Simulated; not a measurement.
# CaGe2 under changes of volume

One of the cells (23.940 Å³/atom); the others are scaled copies at fixed shape and fractional positions:

```
Ge Ca
1.0
     1.98769    1.14759    5.24761
    -1.98769    1.14759    5.24761
     0.00000   -2.29518    5.24761
Ge Ca
2 1
Direct
  0.20148 0.20148 0.20148
  0.79852 0.79852 0.79852
  0.00000 0.00000 0.00000
```

The cell comes from a database or a generator and needn't be the stable form of this composition.

* Program: an electronic-structure code
* Functional: PBE
* Potentials or basis: built-in PAW
* Cutoff: 420 eV (not typed: the program's choice for these potentials)
* k mesh: 8 × 8 × 8
* Occupations: fermi-dirac, width 0.05 eV
* Spin: no spin polarisation

| volume (Å³/atom) | energy over the lowest point (meV/atom) | pressure (GPa) | largest force (eV/Å) |
| --- | --- | --- | --- |
| 22.504 | 30.98 | 5.4 | 0.376 |
| 22.983 | ? | ? | ? |
| 23.461 | 7.76 | 2.5 | 0.236 |
| 23.940 | 2.16 | 1.3 | 0.174 |
| 24.419 | 0.00 | 0.2 | 0.116 |
| 24.898 | 0.86 | -0.8 | 0.056 |
| 25.377 | 4.39 | -1.6 | 0.002 |

Question: What does the run at 22.983 Å³/atom give?

Answer: Energy over the lowest point 17.22 meV/atom; pressure 3.9 GPa; largest force 0.303 eV/Å.

Worked out: A Birch-Murnaghan fit of order 3 (a polynomial in V^(-2/3)) to the other rows has its minimum at 24.51 Å³/atom with B0 = V·E''(V) = 50 GPa and B' = 5.2 at fixed shape and positions, which overstates the stiffness. It gives 17.18 meV/atom at 22.983 Å³/atom, against the run's 17.22, and -dE/dV = 3.9 GPa, against 3.9.

Energies are extrapolated to zero smearing.

Cost: 7 timed runs behind this (PBE single point; inputs of 3 atoms) took 3 to 4.3 s of wall time each (median 3.1 s), on 2 threads of Arm Neoverse V1. Launch command: `dft run input.yaml --threads 2 --pin off --max-ram 5120MiB --backend cpu --events-out ev --progress --plain --runs-dir out`. The hosts were shared, and the program was a development build.
